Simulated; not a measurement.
Crystal: BaFeO3.

```xyz
5
Lattice="4.0200 0.0000 0.0000 0.0000 4.0200 0.0000 0.0000 0.0000 4.0200" Properties=species:S:1:pos:R:3 pbc="T T T"
Ba    0.0000    0.0000    0.0000
Fe    2.0100    2.0100    2.0100
O     2.0100    0.0000    2.0100
O     0.0000    2.0100    2.0100
O     2.0100    2.0100    0.0000
```

| Property | Result |
| --- | --- |
| Program | unnamed code |
| Task | single point |
| Functional | PBEsol |
| Potentials or basis | all-electron LAPW, scalar-relativistic |
| Cutoff | 406 eV (chosen from the basis error) |
| Basis error allowed | 0.001 eV/atom |
| k mesh | 7 × 7 × 7 |
| Occupations | fermi-dirac, width 0.05 eV |
| Spin | collinear spin, ferromagnetic start |
| Starting moments | [0.0, 3.0, 0.0, 0.0, 0.0] μB |

On this cell: pressure -12.3 GPa; largest force zero by symmetry; net moment 3.86 μB per cell; site moments Ba +0.01; Fe +3.15; O +0.18 μB; band gap on the k mesh none (metal or under the smearing width).

The same run follows on a disturbed copy (atoms moved at random, drawn with an rms of 0.05 Å):

```
Ba Fe O
1.0
     4.02000    0.00000    0.00000
     0.00000    4.02000    0.00000
     0.00000    0.00000    4.02000
Ba Fe O
1 1 3
Cartesian
  -0.0075 0.0650 -0.0372
  2.0121 2.0223 2.0429
  2.0724 -0.0250 2.0722
  -0.0039 1.9864 2.0105
  2.0303 2.0578 -0.0533
```

Question: What does the disturbed cell give?

Answer: The energy (extrapolated to zero smearing) moves by +9.1 meV/atom; pressure -11.5 GPa; largest force 0.581 eV/Å; net moment 3.86 μB per cell; site moments Ba +0.01; Fe +3.12; O +0.18, +0.19 μB; band gap on the k mesh none (metal or under the smearing width).

Forces in eV/Å, atoms in the order of the input:
```
Ba   0.101 -0.282  0.234
Fe   0.141  0.290  0.248
O   -0.340  0.140 -0.449
O    0.236  0.095 -0.158
O   -0.138 -0.243  0.125
```

Stress tensor (GPa, compression positive):
```
-11.90  -0.06   0.07
 -0.06 -11.63  -0.38
  0.07  -0.38 -10.94
```

Caveats: a cell with one magnetic atom can't hold antiferromagnetic order, which such compounds often take; semilocal functionals often make such compounds metallic where correlation or magnetic order opens a gap, which also shifts bond lengths.

Timing: of two timed runs behind this (PBEsol single point; inputs of 5 atoms), the shorter took 33 s of wall time and the longer 7.3 min, on 4 threads of Intel Xeon at 2.5 GHz (Skylake/Cascade Lake). Launch command: `dft run input.yaml --threads 4 --pin off --max-ram 14336MiB --backend cpu --events-out ev --progress --plain --runs-dir out`. The hosts were shared with other jobs. The program was a development build.
